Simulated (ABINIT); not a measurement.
# AlPt3 (Pm-3m) in ABINIT: further runs

One crystal, AlPt3, is run at these levels: PW91, WC; tasks: single point.

Program: ABINIT 10.8.3 (patched build). These are calculated values, not measurements. Logs are shortened: lines on timing, memory, paths and dates and some standing lists are left out, and cuts for length are marked. The log counts tension as positive stress, the text compression.

**1. The structure**

The structure is cubic, space group Pm-3m (No. 221). Conventional cell: a = 3.890 Å, b = 3.890 Å, c = 3.890 Å, α = 90.00°, β = 90.00°, γ = 90.00°. Pt (site symmetry 4/mmm) has 8 Pt at 2.75 Å and 4 Al at 2.75 Å as nearest neighbours. Around Al (site symmetry m-3m) lie 12 Pt at 2.75 Å.

The cell comes from a database or a generator and needn't be the stable form of this composition.

**2. Single point, PW91**

Input file run.abi:

```
# Pseudopotentials
pp_dirpath "./"
pseudos "Pt.GGA_PBE-JTH.xml, Al.GGA_PBE-JTH.xml"

# Structure
acell 7.3509056321 7.3509056321 7.3509056321
rprim
     1.0000000000     0.0000000000     0.0000000000
     0.0000000000     1.0000000000     0.0000000000
     0.0000000000     0.0000000000     1.0000000000
ntypat 2
znucl 78 13
natom 4
typat 1 1 1 2
xred
     0.5000000000     0.0000000000     0.5000000000
     0.5000000000     0.5000000000     0.0000000000
     0.0000000000     0.5000000000     0.5000000000
     0.0000000000     0.0000000000     0.0000000000

# Plane-wave basis
ecut 517.016339 eV
pawecutdg 38.0
pawxcdev 0

# k points
kptopt 1
ngkpt 7 7 7
nshiftk 1
shiftk 0.0 0.0 0.0

# Exchange and correlation
ixc -109134

# Bands and occupations
nband 21
occopt 3
tsmear 0.05 eV

# SCF cycle
nstep 100
tolvrs 1.0e-9

# Output
iomode 3
prtwf 0
prtden 0
prteig 0
prtebands 0
```

Potentials or basis: JTH PAW PBE v2.0.

Started as:

```sh
$ abinit run.abi > log 2>&1
```

run.abo:

```text
.Version 10.8.3 of ABINIT
 Symmetries : space group Pm -3 m (#221); Bravais cP (primitive cubic)
================================================================================
 Values of the parameters that define the memory need of the present run
     intxc =       0    ionmov =       0      iscf =      17    lmnmax =      18
     lnmax =       6     mgfft =      30  mpssoang =       3    mqgrid =    3001
     natom =       4  nloc_mem =       2    nspden =       1   nspinor =       1
    nsppol =       1      nsym =      48    n1xccc =       1    ntypat =       2
    occopt =       3   xclevel =       2
       mpw =        1588          nfft =       27000          nkpt =          20
 PAW method is used; the additional fine FFT grid is defined by:
   mgfftf=        45    nfftf =     91125
================================================================================
================================================================================

--------------------------------------------------------------------------------
------------- Echo of variables that govern the present computation ------------
--------------------------------------------------------------------------------
 -outvars: echo values of preprocessed input variables --------
            acell      7.3509056321E+00  7.3509056321E+00  7.3509056321E+00 Bohr
              amu      1.95080000E+02  2.69815390E+01
             ecut      1.90000000E+01 Hartree
              ixc     -109134
         kptrlatt        7    0    0      0    7    0      0    0    7
          kptrlen      5.14563394E+01
            natom           4
            nband          21
            ngfft          30      30      30
          ngfftdg          45      45      45
             nkpt          20
            nstep         100
             nsym          48
           ntypat           2
           occopt           3
        pawecutdg      3.80000000E+01 Hartree
         pawxcdev           0
           prtden           0
        prtebands           0
           prteig           0
            prtwf           0
          spgroup         221
           tolvrs      1.00000000E-09
           tsmear      1.83746611E-03 Hartree
            typat      1  1  1  2
           useylm           1
           xangst      1.9449658687E+00  0.0000000000E+00  1.9449658687E+00
                       1.9449658687E+00  1.9449658687E+00  0.0000000000E+00
                       0.0000000000E+00  1.9449658687E+00  1.9449658687E+00
                       0.0000000000E+00  0.0000000000E+00  0.0000000000E+00
            xcart      3.6754528161E+00  0.0000000000E+00  3.6754528161E+00
                       3.6754528161E+00  3.6754528161E+00  0.0000000000E+00
                       0.0000000000E+00  3.6754528161E+00  3.6754528161E+00
                       0.0000000000E+00  0.0000000000E+00  0.0000000000E+00
             xred      5.0000000000E-01  0.0000000000E+00  5.0000000000E-01
                       5.0000000000E-01  5.0000000000E-01  0.0000000000E+00
                       0.0000000000E+00  5.0000000000E-01  5.0000000000E-01
                       0.0000000000E+00  0.0000000000E+00  0.0000000000E+00
            znucl       78.00000   13.00000

================================================================================

 chkinp: Checking input parameters for consistency.

================================================================================
== DATASET  1 ==================================================================

--- !DatasetInfo
iteration_state: {dtset: 1, }
dimensions: {natom: 4, nkpt: 20, mband: 21, nsppol: 1, nspinor: 1, nspden: 1, mpw: 1588, }
cutoff_energies: {ecut:  19.0, pawecutdg:  38.0, }
electrons: {nelect:   3.30000000E+01, charge:   0.00000000E+00, occopt:   3.00000000E+00, tsmear:   1.83746611E-03, }
meta: {optdriver: 0, ionmov: 0, optcell: 0, iscf: 17, paral_kgb: 0, }
...

 Real(R)+Recip(G) space primitive vectors, cartesian coordinates (Bohr,Bohr^-1):
 R(1)=  7.3509056  0.0000000  0.0000000  G(1)=  0.1360377  0.0000000  0.0000000
 R(2)=  0.0000000  7.3509056  0.0000000  G(2)=  0.0000000  0.1360377  0.0000000
 R(3)=  0.0000000  0.0000000  7.3509056  G(3)=  0.0000000  0.0000000  0.1360377
 Unit cell volume ucvol=  3.9721217E+02 bohr^3
 Angles (23,13,12)=  9.00000000E+01  9.00000000E+01  9.00000000E+01 degrees

 Coarse grid specifications (used for wave-functions):

 getcut: wavevector=  0.0000  0.0000  0.0000  ngfft=  30  30  30
         ecut(hartree)=     19.000   => boxcut(ratio)=   2.07988

 Fine grid specifications (used for densities):

 getcut: wavevector=  0.0000  0.0000  0.0000  ngfft=  45  45  45
         ecut(hartree)=     38.000   => boxcut(ratio)=   2.15702

--- Pseudopotential description ------------------------------------------------
- pspini: atom type   1  psp file is ./Pt.GGA_PBE-JTH.xml
 Pseudopotential format is: paw10
 basis_size (lnmax)=  6 (lmn_size= 18), orbitals=   0   0   1   1   2   2
 Spheres core radius: rc_sph= 2.51621648
 Shapefunction is SIN type: shapef(r)=[sin(pi*r/rshp)/(pi*r/rshp)]**2
 Radius for shape functions =  2.25451594
 Compensation charge density is not taken into account in XC energy/potential

- pspini: atom type   2  psp file is ./Al.GGA_PBE-JTH.xml
 Pseudopotential format is: paw10
 basis_size (lnmax)=  4 (lmn_size=  8), orbitals=   0   0   1   1
 Spheres core radius: rc_sph= 1.90363307
 Shapefunction is SIN type: shapef(r)=[sin(pi*r/rshp)/(pi*r/rshp)]**2
 Radius for shape functions =  1.60786206
 Compensation charge density is not taken into account in XC energy/potential

   3.03685583E+03                                ecore*ucvol(ha*bohr**3)
--------------------------------------------------------------------------------

[... 7 lines left out ...]

     iter   Etot(hartree)      deltaE(h)  residm     nres2
 ETOT  1  -83.194005955693    -8.319E+01 1.092E-01 3.059E+01
 ETOT  2  -83.519046775229    -3.250E-01 2.315E-02 2.165E+01
 ETOT  3  -83.380773731268     1.383E-01 1.071E-02 1.415E+00
 ETOT  4  -83.387669788838    -6.896E-03 3.169E-03 1.349E-01
 ETOT  5  -83.388186000434    -5.162E-04 2.453E-03 3.663E-02
 ETOT  6  -83.388210920149    -2.492E-05 1.173E-03 1.399E-02
 ETOT  7  -83.388187226611     2.369E-05 7.009E-04 4.089E-04
 ETOT  8  -83.388197138304    -9.912E-06 3.594E-04 4.848E-05
 ETOT  9  -83.388197873816    -7.355E-07 1.969E-04 4.325E-05
 ETOT 10  -83.388197780329     9.349E-08 1.065E-04 1.101E-05
 ETOT 11  -83.388197769675     1.065E-08 7.095E-05 2.554E-06
 ETOT 12  -83.388197761024     8.651E-09 4.319E-05 1.434E-07
 ETOT 13  -83.388197762354    -1.330E-09 7.290E-05 2.791E-08
 ETOT 14  -83.388197762530    -1.757E-10 4.398E-05 1.086E-08
 ETOT 15  -83.388197762505     2.485E-11 7.298E-05 7.197E-10

 At SCF step   15       nres2   =  7.20E-10 < tolvrs=  1.00E-09 =>converged.

 Cartesian components of stress tensor (hartree/bohr^3)
  sigma(1 1)= -2.08958889E-04  sigma(3 2)=  0.00000000E+00
  sigma(2 2)= -2.08958889E-04  sigma(3 1)=  0.00000000E+00
  sigma(3 3)= -2.08958889E-04  sigma(2 1)=  0.00000000E+00

--- !ResultsGS
iteration_state: {dtset: 1, }
comment   : Summary of ground state results
lattice_vectors:
- [  7.3509056,   0.0000000,   0.0000000, ]
- [  0.0000000,   7.3509056,   0.0000000, ]
- [  0.0000000,   0.0000000,   7.3509056, ]
lattice_lengths: [   7.35091,    7.35091,    7.35091, ]
lattice_angles: [ 90.000,  90.000,  90.000, ] # degrees, (23, 13, 12)
lattice_volume:   3.9721217E+02
convergence: {deltae:  2.485E-11, res2:  7.197E-10, residm:  7.298E-05, diffor: null, }
etotal    :  -8.33881978E+01
entropy   :   0.00000000E+00
fermie    :   3.52412932E-01
cartesian_stress_tensor: # hartree/bohr^3
- [ -2.08958889E-04,   0.00000000E+00,   0.00000000E+00, ]
- [  0.00000000E+00,  -2.08958889E-04,   0.00000000E+00, ]
- [  0.00000000E+00,   0.00000000E+00,  -2.08958889E-04, ]
pressure_GPa:   6.1478E+00
xred      :
- [  5.0000E-01,   0.0000E+00,   5.0000E-01, Pt]
- [  5.0000E-01,   5.0000E-01,   0.0000E+00, Pt]
- [  0.0000E+00,   5.0000E-01,   5.0000E-01, Pt]
- [  0.0000E+00,   0.0000E+00,   0.0000E+00, Al]
cartesian_forces: # hartree/bohr
- [ -0.00000000E+00,  -0.00000000E+00,  -0.00000000E+00, ]
- [ -0.00000000E+00,  -0.00000000E+00,  -0.00000000E+00, ]
- [ -0.00000000E+00,  -0.00000000E+00,  -0.00000000E+00, ]
- [ -0.00000000E+00,  -0.00000000E+00,  -0.00000000E+00, ]
force_length_stats: {min:   0.00000000E+00, max:   0.00000000E+00, mean:   0.00000000E+00, }
...

 Integrated electronic density in atomic spheres:
 ------------------------------------------------
 Atom  Sphere_radius  Integrated_density
    1        2.51622          8.69266320
    2        2.51622          8.69266320
    3        2.51622          8.69266320
    4        1.90363          0.70603640

================================================================================

 ----iterations are completed or convergence reached----

 Mean square residual over all n,k,spin=   36.803E-08; max=  72.978E-06
 reduced coordinates (array xred) for    4 atoms
       0.500000000000      0.000000000000      0.500000000000
       0.500000000000      0.500000000000      0.000000000000
       0.000000000000      0.500000000000      0.500000000000
       0.000000000000      0.000000000000      0.000000000000
 rms dE/dt=  0.0000E+00; max dE/dt=  0.0000E+00; dE/dt below (all hartree)
    1       0.000000000000      0.000000000000      0.000000000000
    2       0.000000000000      0.000000000000      0.000000000000
    3       0.000000000000      0.000000000000      0.000000000000
    4       0.000000000000      0.000000000000      0.000000000000

 cartesian coordinates (angstrom) at end:
    1      1.94496586868343     0.00000000000000     1.94496586868343
    2      1.94496586868343     1.94496586868343     0.00000000000000
    3      0.00000000000000     1.94496586868343     1.94496586868343
    4      0.00000000000000     0.00000000000000     0.00000000000000

 cartesian forces (hartree/bohr) at end:
    1     -0.00000000000000    -0.00000000000000    -0.00000000000000
    2     -0.00000000000000    -0.00000000000000    -0.00000000000000
    3     -0.00000000000000    -0.00000000000000    -0.00000000000000
    4     -0.00000000000000    -0.00000000000000    -0.00000000000000
 frms,max,avg= 0.0000000E+00 0.0000000E+00   0.000E+00  0.000E+00  0.000E+00 h/b

 cartesian forces (eV/Angstrom) at end:
    1     -0.00000000000000    -0.00000000000000    -0.00000000000000
    2     -0.00000000000000    -0.00000000000000    -0.00000000000000
    3     -0.00000000000000    -0.00000000000000    -0.00000000000000
    4     -0.00000000000000    -0.00000000000000    -0.00000000000000
 frms,max,avg= 0.0000000E+00 0.0000000E+00   0.000E+00  0.000E+00  0.000E+00 e/A
 length scales=  7.350905632100  7.350905632100  7.350905632100 bohr
              =  3.889931737367  3.889931737367  3.889931737367 angstroms
 Fermi (or HOMO) energy (hartree) =   0.35241   Average Vxc (hartree)=  -0.43918
 Eigenvalues (hartree) for nkpt=  20  k points:
 kpt#   1, nband= 21, wtk=  0.00292, kpt=  0.0000  0.0000  0.0000 (reduced coord)
  -0.03991    0.08335    0.13361    0.13361    0.13361    0.13401    0.13401    0.26068
   0.26068    0.26068    0.31738    0.31738    0.35601    0.36079    0.36079    0.36079
   0.37437    0.37437    0.37437    0.57562    0.61676
      occupation numbers for kpt#   1
   2.00000    2.00000    2.00000    2.00000    2.00000    2.00000    2.00000    2.00000
   2.00000    2.00000    2.00000    2.00000    0.24792    0.02068    0.02068    0.02068
   0.00001    0.00001    0.00001    0.00000    0.00000
 prteigrs : prtvol=0 or 1, do not print more k-points.

--- !EnergyTerms
iteration_state     : {dtset: 1, }
comment             : Components of total free energy in Hartree
kinetic             :  2.48142825453084E+01
hartree             :  9.92941511402830E+00
xc                  : -9.81156114796225E+00
Ewald energy        : -9.05393010319372E+01
psp_core            :  7.64542499984531E+00
local_psp           : -3.38627960619141E+01
PAW spherical_terms :  8.43715239167238E+00
internal            : -8.33873831909591E+01
'-kT*entropy'       : -8.60108030942460E-04
total_energy        : -8.33882432989901E+01
total_energy_eV     : -2.26910969678266E+03
...

--- !EnergyTermsDC
iteration_state     : {dtset: 1, }
comment             : '"Double-counting" decomposition of free energy'
band_energy         :  7.01844486052847E+00
Ewald energy        : -9.05393010319372E+01
psp_core            :  7.64542499984531E+00
xc_dc               : -8.49390957820297E+00
PAW spherical_terms :  9.82003095292116E-01
internal            : -8.33873376544743E+01
'-kT*entropy'       : -8.60108030942460E-04
total_energy_dc     : -8.33881977625052E+01
total_energy_dc_eV  : -2.26910845767178E+03
...

--- !EnergyTermsWithPAWCore
iteration_state     : {dtset: 1, }
comment             : 'Components of total free energy, including PAW core contributions'
Total energy        : -5.54894963562213E+04
Total energy DC     : -5.54894963106848E+04
Total energy (eV)   : -1.50994611794409E+06
Total energy DC (eV): -1.50994611670498E+06
...

 Cartesian components of stress tensor (hartree/bohr^3)
  sigma(1 1)= -2.08958889E-04  sigma(3 2)=  0.00000000E+00
  sigma(2 2)= -2.08958889E-04  sigma(3 1)=  0.00000000E+00
  sigma(3 3)= -2.08958889E-04  sigma(2 1)=  0.00000000E+00

-Cartesian components of stress tensor (GPa)         [Pressure=  6.1478E+00 GPa]
- sigma(1 1)= -6.14778277E+00  sigma(3 2)=  0.00000000E+00
- sigma(2 2)= -6.14778277E+00  sigma(3 1)=  0.00000000E+00
- sigma(3 3)= -6.14778277E+00  sigma(2 1)=  0.00000000E+00

== END DATASET(S) ==============================================================
================================================================================

 -outvars: echo values of variables after computation  --------
            acell      7.3509056321E+00  7.3509056321E+00  7.3509056321E+00 Bohr
           etotal     -8.3388197763E+01
            fcart     -0.0000000000E+00 -0.0000000000E+00 -0.0000000000E+00
                      -0.0000000000E+00 -0.0000000000E+00 -0.0000000000E+00
                      -0.0000000000E+00 -0.0000000000E+00 -0.0000000000E+00
                      -0.0000000000E+00 -0.0000000000E+00 -0.0000000000E+00
           strten     -2.0895888922E-04 -2.0895888922E-04 -2.0895888922E-04
                       0.0000000000E+00  0.0000000000E+00  0.0000000000E+00
           xangst      1.9449658687E+00  0.0000000000E+00  1.9449658687E+00
                       1.9449658687E+00  1.9449658687E+00  0.0000000000E+00
                       0.0000000000E+00  1.9449658687E+00  1.9449658687E+00
                       0.0000000000E+00  0.0000000000E+00  0.0000000000E+00
             xred      5.0000000000E-01  0.0000000000E+00  5.0000000000E-01
                       5.0000000000E-01  5.0000000000E-01  0.0000000000E+00
                       0.0000000000E+00  5.0000000000E-01  5.0000000000E-01
                       0.0000000000E+00  0.0000000000E+00  0.0000000000E+00
 Calculation completed.
```

Wall time 47 s (1 thread of Arm Neoverse V1, shared host); peak memory 0.14 GiB.

Results:

- Free energy: -2269.1085 eV
- Pressure: 6.1 GPa
- Band gap on the k mesh: none (metal or under the smearing width)
- Valence electrons inside the program's atomic spheres: Pt 8.69; Al 0.71

Levels at points of the mesh, in eV from the Fermi level:
```csv
k point,band 12,band 13,band 14,band 15,band 16,band 17,band 18,band 19,band 20,band 21
"(0.00, 0.00, 0.00)",-0.95,0.10,0.23,0.23,0.23,0.60,0.60,0.60,6.07,7.19
```

Caveat: the PAW data sets were made with another functional, which shifts forces and pressure a little.

**3. Single point, WC**

Edit run.abi of step 2 so:

```diff
@@ -32,3 +32,3 @@
 # Exchange and correlation
-ixc -109134
+ixc 23
```

Potentials or basis: JTH PAW PBE v2.0.

Started as:

```sh
$ abinit run.abi > log 2>&1
```

run.abo:

```text
.Version 10.8.3 of ABINIT
 Symmetries : space group Pm -3 m (#221); Bravais cP (primitive cubic)
================================================================================
 Values of the parameters that define the memory need of the present run
     intxc =       0    ionmov =       0      iscf =      17    lmnmax =      18
     lnmax =       6     mgfft =      30  mpssoang =       3    mqgrid =    3001
     natom =       4  nloc_mem =       2    nspden =       1   nspinor =       1
    nsppol =       1      nsym =      48    n1xccc =       1    ntypat =       2
    occopt =       3   xclevel =       2
       mpw =        1588          nfft =       27000          nkpt =          20
 PAW method is used; the additional fine FFT grid is defined by:
   mgfftf=        45    nfftf =     91125
================================================================================
================================================================================

[... 269 lines left out ...]

== END DATASET(S) ==============================================================
================================================================================

 -outvars: echo values of variables after computation  --------
            acell      7.3509056321E+00  7.3509056321E+00  7.3509056321E+00 Bohr
           etotal     -8.3423765504E+01
            fcart     -0.0000000000E+00 -0.0000000000E+00 -0.0000000000E+00
                      -0.0000000000E+00 -0.0000000000E+00 -0.0000000000E+00
                      -0.0000000000E+00 -0.0000000000E+00 -0.0000000000E+00
                      -0.0000000000E+00 -0.0000000000E+00 -0.0000000000E+00
           strten      1.8576149902E-05  1.8576149902E-05  1.8576149902E-05
                       0.0000000000E+00  0.0000000000E+00  0.0000000000E+00
           xangst      1.9449658687E+00  0.0000000000E+00  1.9449658687E+00
                       1.9449658687E+00  1.9449658687E+00  0.0000000000E+00
                       0.0000000000E+00  1.9449658687E+00  1.9449658687E+00
                       0.0000000000E+00  0.0000000000E+00  0.0000000000E+00
             xred      5.0000000000E-01  0.0000000000E+00  5.0000000000E-01
                       5.0000000000E-01  5.0000000000E-01  0.0000000000E+00
                       0.0000000000E+00  5.0000000000E-01  5.0000000000E-01
                       0.0000000000E+00  0.0000000000E+00  0.0000000000E+00
 Calculation completed.
```

It took 37 s on 1 thread of Arm Neoverse V1, shared host; peak memory 0.14 GiB.

Results:

| Property | Result |
| --- | --- |
| Free energy | -2270.0763 eV |
| Pressure | -0.5 GPa |
| Band gap on the k mesh | none (metal or under the smearing width) |
| Valence electrons inside the program's atomic spheres | Pt 8.68; Al 0.70 |

Caveat: the PAW data sets were made with another functional, which shifts forces and pressure a little. The run has no spin-orbit coupling, so splittings on Pt are missing.
